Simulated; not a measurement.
A first try at a convergence test of the plane-wave cutoff of Ta, space group P4/mbm, using the Python package of the program (0.2.0).

The script reads `ta.xyz`:
```text
4
Lattice="22.70911076 0.0 0.0 0.0 22.70911076 0.0 0.0 0.0 2.3772801" Properties=species:S:1:pos:R:3 pbc="T T T"
Ta    7.23577058   18.59032596    0.00000000
Ta   15.47334018    4.11878480    0.00000000
Ta    4.11878480    7.23577058    0.00000000
Ta   18.59032596   15.47334018    0.00000000
```

`ecut.py`:
```python
"""Convergence of Ta with the plane-wave cutoff."""

import dft as az


def main() -> None:
    structure = az.Crystal.from_extxyz("ta.xyz")

    setup = (
        structure.calculation()
        .occupations("Fermi-Dirac")
        .kpoints(spacing=0.29)
        .functional("lda")
    )

    rows = []
    for value in [250, 325, 400, 475, 550, 625]:
        data = setup.basis(value).report
        rows.append((value, data["free_energy_ev"] / len(data["lattice"]["sites"]), data["n_iterations"], data["n_pw"]))

    print(" cutoff (eV)   F/atom (eV)    iterations   plane waves")
    for row in rows:
        print(f"{str(row[0]):>12s}  {row[1]:12.5f}  {row[2]:12d}  {row[3]:12d}")

    # differences from the last row
    for row in rows[:-1]:
        shift = 1000 * (row[1] - rows[-1][1])
        print(f"{row[0]}: {shift:+.2f} meV/atom" + ("  (within 1 meV)" if abs(shift) < 1 else ""))


if __name__ == "__main__":
    main()
```

```console
$ python ecut.py
Traceback (most recent call last):
  File "ecut.py", line 32, in <module>
    main()
    ~~~~^^
  File "ecut.py", line 18, in main
    data = setup.basis(value).report
           ^^^^^^^^^^^^^^^^^^^^^^^^^
AttributeError: 'Calculation' object has no attribute 'report'
```

What is wrong, and how is it mended?

The fault: the calculation is never run. The change:

```diff
--- before
+++ after
@@ -17,3 +17,3 @@
     for value in [250, 325, 400, 475, 550, 625]:
-        data = setup.basis(value).report
+        data = setup.basis(value).run(threads=1, backend="cpu").report
         rows.append((value, data["free_energy_ev"] / len(data["lattice"]["sites"]), data["n_iterations"], data["n_pw"]))
```

The mended script runs so:

Running `python ecut.py` prints:
```text
DeckWarning: basis.ecutwfc = 250 eV is below the records' recommended 420 eV, and the density's cutoff is lower with it unless basis.ecutrho_ratio is high enough to keep the records' density cutoff: compare with a run at a higher cutoff
DeckWarning: basis.ecutwfc = 325 eV is below the records' recommended 420 eV, and the density's cutoff is lower with it unless basis.ecutrho_ratio is high enough to keep the records' density cutoff: compare with a run at a higher cutoff
DeckWarning: basis.ecutwfc = 400 eV is below the records' recommended 420 eV, and the density's cutoff is lower with it unless basis.ecutrho_ratio is high enough to keep the records' density cutoff: compare with a run at a higher cutoff
 cutoff (eV)   F/atom (eV)    iterations   plane waves
         250   -9676.85432             8         10843
         325   -9676.97303             8         16511
         400   -9676.97733             8         22123
         475   -9676.97799             9         28889
         550   -9676.97816             8         36125
         625   -9676.97828             8         43449
250: +123.96 meV/atom
325: +5.25 meV/atom
400: +0.95 meV/atom  (within 1 meV)
475: +0.28 meV/atom  (within 1 meV)
550: +0.12 meV/atom  (within 1 meV)
```
(Warnings from the package without file and line.)

Caveats:
- The cell holds layers, chains or clusters in vacuum, no bulk phase.
- For a metal this k-point mesh is coarse: on a finer one energies can move by several to tens of meV an atom and pressures by half a GPa or more, differences at one mesh by less.
- Spin-orbit coupling, which matters for elements this heavy, is left out.
- This isn't the structure that Ta takes at ambient conditions.
- Shifts are counted from the last row, which is itself no proven limit.
- Finished in 2.8 min on 1 thread of Arm Neoverse V1, on a shared host, peak memory 1.5 GiB.
